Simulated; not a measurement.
MoS₂: from supercell energies to defect levels (Na interstitial)

The calculation used an electronic-structure code, DFT PBE, scalar-relativistic, plane waves, PAW. Settings: 420 eV cutoff, 2×2×2 k-mesh, shifted by half a step, Gaussian smearing of 0.01 eV, collinear spin in charge 0 alone.

Host crystal, relaxed:

```cif
data_structure
_symmetry_space_group_name_H-M 'P 1'
_symmetry_Int_Tables_number 1
_cell_length_a 7.6623
_cell_length_b 7.6623
_cell_length_c 7.6623
_cell_angle_alpha 23.993
_cell_angle_beta 23.993
_cell_angle_gamma 23.993
_cell_volume 65.35
loop_
_atom_site_label
_atom_site_type_symbol
_atom_site_fract_x
_atom_site_fract_y
_atom_site_fract_z
_atom_site_occupancy
Mo1 Mo 0.99978 0.99978 0.99978 1
S1 S 0.40313 0.40313 0.40313 1
S2 S 0.26309 0.26309 0.26309 1
```

The Na interstitial was set at (0.812, 0.844, 0.844) of the host cell, in a supercell of 39 sites (850 Å³), relaxed at fixed cell in each charge q, from a start with the atoms near it displaced at random. The host's Kohn–Sham gap is 1.45 eV and its static dielectric constant 9.7 (mean). For each charge: the supercell's free energy over the neutral one with q electrons exchanged at the valence band top, F(q) − F(0) + qE_v; the image-charge term; and the term that aligns the potential far from the defect with the host's.

```
 q F(q) − F(0) + qE_v (eV) image charge (eV) alignment (eV)
+1                   -1.892              0.257           0.223
 0                    0.000              0.000           0.000
```

Q: Add the terms and find the levels between neighbouring charges, ε(q/q′) = [A(q′) − A(q)]/(q − q′), with and without the two corrections.

A: A(q): -1.412 eV for +1, 0.000 eV for 0.
```tsv
level	corrected (eV over E_v)	uncorrected (eV)
(+1/0)	1.41	1.89
```

As a check, a point charge in a simple cubic cell of this volume has q²αe²/(2εL) = 0.223 q² eV (e² = 14.40 eV Å, α = 2.837, L = 9.47 Å); the shape of the real cell and the anisotropy of ε can change it somewhat. The term grows as q², so it pushes donor levels down and acceptor levels up.

Q: Which of these charges is lowest with the Fermi level at the valence band top, at mid-gap and at the conduction band bottom?

A: The line A(q) + qE_F that lies lowest gives the charge: +1 at E_F = 0.00 eV, +1 at E_F = 0.73 eV, 0 at E_F = 1.45 eV. Charges beyond those computed could lie lower near the band edges.

Q: The neutral defect forms at -0.52 eV with atoms taken from and returned to the elements. What are the formation energies at those three Fermi levels, and what share of sites would hold the defect at 1200 K with E_F at mid-gap, if the host still stood at that temperature?

A: E_f = E_f(0) + A(q) + qE_F = -1.94, -1.21, -0.52 eV. With E_f this low the dilute formula fails: the defect would form in large numbers and pin the Fermi level, or these chemical potentials lie outside the host's range of stability. This is the Na-rich limit; a poorer supply of Na, or a competing compound of it, raises E_f. The small cell and the narrow Kohn–Sham gap leave errors of tenths of an eV or more.

Sodium between the layers behaves as an electron donor: its 3s electron lies high relative to the empty Mo 4d states, so Na⁺ beside the sulfur sheets is the natural ionic picture. The (+1/0) level at 1.41 eV fits this, but it lies so close to the conduction band edge, and the uncorrected value so far above it, that the calculation can't separate a shallow bound state from an electron simply released into the host band.

The relaxed cell implies a layer spacing well above that of real MoS₂, probably because PBE lacks the dispersion attraction that holds the sheets together. This weakens the interlayer coupling of sulfur p and Mo d states and probably widens the gap towards that of a single layer. The negative neutral formation energy agrees with the known readiness of MoS₂ to take up alkali metals, but it isn't a reliable intercalation energy, since sodium enters a gallery already open and the cost of parting bound layers is largely missing.

Time and hardware: 6 of the runs behind this needed 2.2 s to 6.5 min of wall time each (median 45 s), on 1 to 10 threads of various AMD EPYC and Intel Xeon processors (where recorded). Among them: PBE single point (39 atoms), 65 s on 4 threads; PBE relaxation (2 runs, 40 atoms), 79 s to 6.5 min each on 4 threads. Launch command of the longest: `dft run input.yaml --threads 4 --pin off --max-ram 10240MiB --backend cpu --events-out ev --progress --plain --runs-dir out`. Each time covers all that its run computed. Some machines were shared, and the program was a development build.
